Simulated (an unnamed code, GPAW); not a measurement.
Given: the input of a run of the unnamed code on TaF3. Atoms were shifted at random by some hundredths of an Å from the given cell, which wasn't relaxed again for these runs.

The input input.yaml:

```yaml
crystal:
  lattice:
    - [3.9012, 0.0, 0.0]
    - [0.0, 3.9012, 0.0]
    - [0.0, 0.0, 3.9012]
  atoms:
    - { symbol: Ta, position: [-0.0116, -0.007134, -0.001479] }
    - { symbol: F, position: [-0.001847, -0.010836, 0.506365] }
    - { symbol: F, position: [-0.003934, 0.506745, 0.009098] }
    - { symbol: F, position: [0.491415, -0.015171, 0.00771] }
hamiltonian:
  xc: pbe
  pseudopotentials: { kind: paw, paw: { folder: soft_1 } }
kpoints:
  mp_grid: { grid: [7, 7, 7] }
scf:
  occupations: { method: fermi_dirac, width: 0.05 }
output:
  forces: true
  stress: true
  eigenvalues: true
```

Potentials or basis: unnamed-code PAW soft_1.

Launch:

```console
$ dft run input.yaml --threads 1 --pin off --max-ram 3584MiB --backend cpu --events-out ev --progress --plain --runs-dir out
```

Question: Translate it to GPAW 26.7.0 (ASE script). Potentials or basis there: GPAW PAW data sets (gpaw-data 1.2.1), cutoff 800 eV.

Answer: As run (cutoffs and basis follow the program's own potentials, and thresholds, step limits or extra output files can differ):

run.py

```python
from ase.dft.bandgap import bandgap
from ase.io import read, write
from ase.units import GPa
from gpaw import GPAW, PW

atoms = read('TaF3.xyz')

calc = GPAW(mode=PW(800),
            xc='PBE',
            kpts={'size': (7, 7, 7), 'gamma': True},
            occupations={'name': 'fermi-dirac', 'width': 0.05},
            nbands=31,
            convergence={'density': 1e-05, 'energy': 1e-05},
            maxiter=150,
            txt='gpaw.txt')
atoms.calc = calc
energy = atoms.get_potential_energy()
forces = atoms.get_forces()
stress = atoms.get_stress()
calc.write('gs.gpw')
write('result.traj', atoms)
print(f'Energy: {energy:.6f} eV')
print('Forces (eV/A):')
print(forces.round(4))
print('Stress (GPa):', (stress / GPa).round(3))
print('Fermi level:', round(calc.get_fermi_level(), 4), 'eV')
print(f'Gap: {bandgap(calc)[0]:.4f} eV, direct: {bandgap(calc, direct=True)[0]:.4f} eV')
```

Contents of TaF3.xyz:

```xyz
4
Lattice="3.9012000000 0.0000000000 0.0000000000 0.0000000000 3.9012000000 0.0000000000 0.0000000000 0.0000000000 3.9012000000" Properties=species:S:1:pos:R:3 pbc="T T T"
Ta    -0.0452539200     -0.0278311608     -0.0057698748
F     -0.0072055164     -0.0422734032      1.9754311380
F     -0.0153473208      1.9769135940      0.0354931176
F      1.9171081980     -0.0591851052      0.0300782520
```

Potentials or basis: GPAW PAW data sets (gpaw-data 1.2.1), pw.

The run is started by

```console
$ OMP_NUM_THREADS=1 python run.py
```

Both were run:

|  | unnamed code | GPAW |
| --- | --- | --- |
| Pressure | 26.1 GPa | 25.3 GPa |
| Largest force | 2.282 eV/Å | 2.367 eV/Å |
| Energy over the undisturbed cell | 20.4 meV/atom | 21.1 meV/atom |

The unnamed code's pressure holds a Pulay term of +0.32 GPa for its cutoff of 420 eV, which the other run lacks.

Where the unnamed code's input types no cutoff or centring, it takes its own default and a Γ-centred mesh.

The cell lies far from this level's equilibrium.

Pressure is positive in compression.

Wall times with 4 atoms in the input: PBE single point in the unnamed code, 15 s on one thread of Intel Xeon at 2.3 GHz. The times give a sense of scale. The hosts were shared, so the times are rough. The unnamed code was a development build.
